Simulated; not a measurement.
The cell comes from COD entry 9009165, which wasn't checked; take it as a given geometry.

CaHCl: DFT, PBE, all-electron LAPW, scalar-relativistic.

```xyz
6
Lattice="3.8510 0.0000 0.0000 0.0000 3.8510 0.0000 0.0000 0.0000 6.8610" Properties=species:S:1:pos:R:3 pbc="T T T"
Ca    0.0000    1.9255    1.0017
Ca    1.9255    0.0000    5.8593
H     0.0000    0.0000    0.0000
H     1.9255    1.9255    0.0000
Cl    0.0000    1.9255    4.7684
Cl    1.9255    0.0000    2.0926
```

The runs use a Γ-centred 6×6×4 k mesh, Fermi–Dirac smearing of 0.03 eV, basis error target 1 meV/atom, no spin polarisation.

Output, results part:

```
SCF 1 converged in 9 iterations: F = -62185.310800 eV  dr2 = 2.19e-8
NSCF: frozen V_eff on 65 k-points
SCF converged after 9 iterations
Free energy (F): -62185.310800 eV
Harris-Foulkes:  -62185.310800 eV  (|F-HF|=6.21e-9)
Internal energy: -62185.310800 eV  (E = F + TS)
E sigma→0 (E₀):  -62185.310800 eV
Fermi energy:    7.513705 eV
--- Per-component energies (eV) ---
  E_band       = -7241.304456
  E_kinetic    = 62609.131644
  E_xc         = -3528.018563
  E_electrostatic = -121266.423881  (all electrons and nuclei)
  E_smearing   = -0.000000  (= −TS)
  E_closure    = 0.000000  (closes the sum)
  E_atoms      = -62162.550764  (free atoms, spherical and without spin; not in F)
  Σ components = -62185.310800   (vs F -62185.310800, Δ=0.00e0)
  Basis errors (estimates in eV, not in F): energy 4.1e-4 per atom: plane waves 3.6e-4 (2.0e-4 summed), levels above the bands 2.3e-66, relativity 2.4e-8, radial functions 4.9e-5, core shells 3.4e-7; eigenvalues (radial functions only) 2.2e-6; not estimated: angular momenta, meshes, grids; target (lapw.basis_error) 1.0e-3; muffin-tin radii H 0.813 Å, Cl 1.358 Å, Ca 1.358 Å
--- Forces (eV/Å), atoms counted from 1 ---
  atom   1  Ca    -0.00000000     0.00000000     1.14337817
  atom   2  Ca     0.00000000     0.00000000    -1.14337817
  atom   3  H     -0.00000000     0.00000000     0.00000000
  atom   4  H      0.00000000     0.00000000    -0.00000000
  atom   5  Cl     0.00000000     0.00000000    -0.42472823
  atom   6  Cl    -0.00000000     0.00000000     0.42472823
  max |Σ_I F_I| component: 2.78e-16 eV/Å
--- Stress (GPa, compression-positive) ---
        3.102658       0.000000       0.000000
        0.000000       3.102658      -0.000000
        0.000000      -0.000000       5.815999
  P = ⅓ Tr σ = 4.0071 GPa (40.071 kbar)
--- Band table (eV; the first three rows and the last of 30) ---
  k-point 0: bands = ["-320.7955", "-320.7955", "-320.7847", "-320.7847", "-320.7847", "-320.7847", "-239.5556", "-239.5556", "-178.4681", "-178.4681", "-178.4681", "-178.4681", "-178.4593", "-178.4593", "-33.5079", "-33.4431", "-14.6791", "-14.5362", "-14.5362", "-14.4935", "-14.3769", "-14.3769", "-8.8574", "-8.5454", "1.0303", "3.2543", "3.3687", "3.3687", "3.6409", "3.6409", "3.9741", "4.4357", "9.8551", "10.3027", "10.3027", "10.4625", "11.0196", "11.1525", "11.3680"]
  k-point 1: bands = ["-320.7955", "-320.7955", "-320.7847", "-320.7847", "-320.7847", "-320.7847", "-239.5556", "-239.5556", "-178.4681", "-178.4681", "-178.4681", "-178.4681", "-178.4593", "-178.4593", "-33.5079", "-33.4432", "-14.6775", "-14.5361", "-14.5361", "-14.4965", "-14.3770", "-14.3770", "-8.8186", "-8.5800", "1.1328", "2.7207", "3.3426", "3.3426", "3.6670", "3.6670", "3.9775", "4.9643", "9.7660", "10.3303", "10.3303", "10.4152", "10.9859", "11.0299", "11.7118"]
  k-point 2: bands = ["-320.7955", "-320.7955", "-320.7847", "-320.7847", "-320.7847", "-320.7847", "-239.5556", "-239.5556", "-178.4681", "-178.4681", "-178.4681", "-178.4681", "-178.4593", "-178.4593", "-33.5079", "-33.4432", "-14.6758", "-14.5360", "-14.5360", "-14.4996", "-14.3772", "-14.3772", "-8.7614", "-8.6330", "1.2848", "2.2949", "3.3202", "3.3202", "3.6893", "3.6893", "3.9810", "5.3448", "9.6849", "10.1633", "10.3587", "10.3587", "11.0404", "11.5118", "11.6160"]
  k-point 29: bands = ["-320.7955", "-320.7955", "-320.7847", "-320.7847", "-320.7847", "-320.7847", "-239.5556", "-239.5556", "-178.4681", "-178.4681", "-178.4681", "-178.4681", "-178.4593", "-178.4593", "-33.4607", "-33.4607", "-14.7113", "-14.7113", "-14.5469", "-14.5469", "-14.4327", "-14.4327", "-8.4684", "-8.4684", "2.2034", "2.2034", "2.4775", "2.4775", "2.9603", "2.9603", "4.3294", "4.3294", "10.7693", "10.7693", "11.8737", "11.8737", "12.5529", "12.5529", "12.6265"]
--- Löwdin populations: 6 sites ---
  site symbol       q [e]
     0     Ca     18.3672
     1     Ca     18.3672
     2      H      1.6912
     3      H      1.6912
     4     Cl     17.6865
     5     Cl     17.6865
  spilling = 0.006713 (of n_electrons = 76.000000)
```

populations.tsv:

```
# site	symbol	l	j	q
# orbitals = lowdin
# n_electrons = 76.000000
# spilling = 0.006713
# projection_atom_Ca: 1s2 2s2 2p6 3s2 3p6 4s2
# projection_atom_H: 1s1
# projection_atom_Cl: 1s2 2s2 2p6 3s2 3p5
0	Ca	0_1S	-	1.999992
0	Ca	0_2S	-	1.999496
0	Ca	0_3S	-	1.984775
0	Ca	0_4S	-	0.388009
0	Ca	1_2P	-	5.999992
0	Ca	1_3P	-	5.994917
1	Ca	0_1S	-	1.999992
1	Ca	0_2S	-	1.999496
1	Ca	0_3S	-	1.984775
1	Ca	0_4S	-	0.388009
1	Ca	1_2P	-	5.999992
1	Ca	1_3P	-	5.994917
2	H	0_1S	-	1.691231
3	H	0_1S	-	1.691231
4	Cl	0_1S	-	1.999975
4	Cl	0_2S	-	1.998309
4	Cl	0_3S	-	1.931397
4	Cl	1_2P	-	5.999886
4	Cl	1_3P	-	5.756913
5	Cl	0_1S	-	1.999975
5	Cl	0_2S	-	1.998309
5	Cl	0_3S	-	1.931397
5	Cl	1_2P	-	5.999886
5	Cl	1_3P	-	5.756913
```

Time and hardware: the run behind this (6 atoms in its input) took 17 s (wall time) on 2 threads (processor not recorded). The program was a development build.
